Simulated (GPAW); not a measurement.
Runs of GPAW 26.7.0 on TaS2. Symmetry: P-3m1, No. 164, trigonal system. The conventional cell has a = 3.350 Å, b = 3.350 Å, c = 5.860 Å, α = 90.00°, β = 90.00°, γ = 120.00°. Ta (site symmetry -3m) has 6 S at 2.43 Å as nearest neighbours. Around S (site symmetry 3m) lie 3 Ta at 2.43 Å. 

```tsv
task	level	potentials or basis	spin	U	cell	k mesh	cutoff (eV)	smearing	data set	optimizer	fmax	max steps	band path	mesh quality	gap on the mesh (eV)	pressure (GPa)	V0 of scaled cells (Å³/atom)	B0 (GPa)	largest force (eV/Å)
single point	TB-mBJ	GPAW PAW data sets for LDA (gpaw-data 1.2.1), pw	off	-	as given	7 × 7 × 4	600	fermi-dirac 0.05 eV	-	-	-	-	-	not flagged	none	-	-	-	-
equation of state	LDA	the program's PAW data sets (release 1.2.1) made for this functional, newer versions, pw	off	-	as given	7 × 7 × 4	600	fermi-dirac 0.05 eV	S v3	-	-	-	-	not flagged	-	-	(a)	139	-
relaxation of cell and atoms	revPBE+D3	the program's PAW data sets (release 1.2.1) made for this functional, pw	off	-	relaxed	7 × 7 × 4	600	fermi-dirac 0.05 eV	-	FIRE	0.02 eV/Å	60	-	not flagged	none	0.0	-	-	0.01
equation of state	LDA	the program's PAW data sets (release 1.2.1) made for this functional, other valence, pw	off	-	as given	7 × 7 × 4	600	fermi-dirac 0.05 eV	Ta 5	-	-	-	-	not flagged	-	-	19.48	142	-
band structure	PBEsol	PAW data sets generated in the run's folder for this functional, pw	off	-	as given	9 × 9 × 5	600	fermi-dirac 0.05 eV	-	-	-	-	GMKGALHA,LM,KH	not flagged	-	4.7	-	-	1.04
band structure	r2SCAN+U	GPAW PAW data sets (gpaw-data 1.2.1), pw	off	Ta d U = 5 eV	as given	7 × 7 × 4	600	fermi-dirac 0.05 eV	-	-	-	-	GMKGALHA,LM,KH	not flagged	-	13.1	-	-	1.23
electron localisation function	revTPSS	GPAW PAW data sets (gpaw-data 1.2.1), other valence, pw	off	-	as given	5 × 5 × 3	510	fermi-dirac 0.01 eV	Ta 5	-	-	-	-	coarse	none	(b)	-	-	1.51
band structure	PBEsol	PAW data sets generated in the run's folder for this functional, pw	SOC, no magnetisation	-	as given	9 × 9 × 5	600	fermi-dirac 0.05 eV	-	-	-	-	GMKGALHA,LM,KH	not flagged	-	4.7	-	-	1.04
```

Q: Estimate the missing entries.

A: (a) 19.16; (b) 9.7.

Caveats: some runs use coarse meshes; the PAW data sets were made with another functional, which shifts forces and pressure a little (some runs); this functional lacks dispersion, which binds the layers, so the pressure and a relaxed spacing across them are unreliable (some runs); the cell was scaled at fixed shape and fractional positions, which overstates the stiffness of a crystal with free parameters, most of all of layers and chains (some runs); spin-orbit coupling is left out, which moves the levels of the heavy elements (some runs); a model potential gives levels but no total energy (some runs); the real-space grid changes only in steps as the cell moves (some runs); forces of over 1 eV/Å show positions far from the minimum, so gaps and moduli don't describe the material at rest (some runs).

A k mesh can miss the band edges, and rows without SOC leave out spin-orbit coupling on Ta.

A gap of «none» marks a metal or a gap under the smearing width.

The runs don't all hold the same shells in valence.

Timing: 8 timed runs behind this (inputs of 3 atoms) took 28 s to 8.3 min of wall time each (median 82 s), on one thread of various AMD EPYC, Arm Neoverse and Intel Xeon processors. Of these: PBEsol band structure (2 runs), 77 to 78 s each; r2SCAN+U band structure, 86 s; LDA equation of state (2 runs), 67 s to 2.1 min each; TB-mBJ single point, 2 min; revPBE+D3 cell relaxation, 8.3 min. The times give a sense of scale, and aren't a controlled comparison. The hosts were shared with other jobs, which can slow a run.
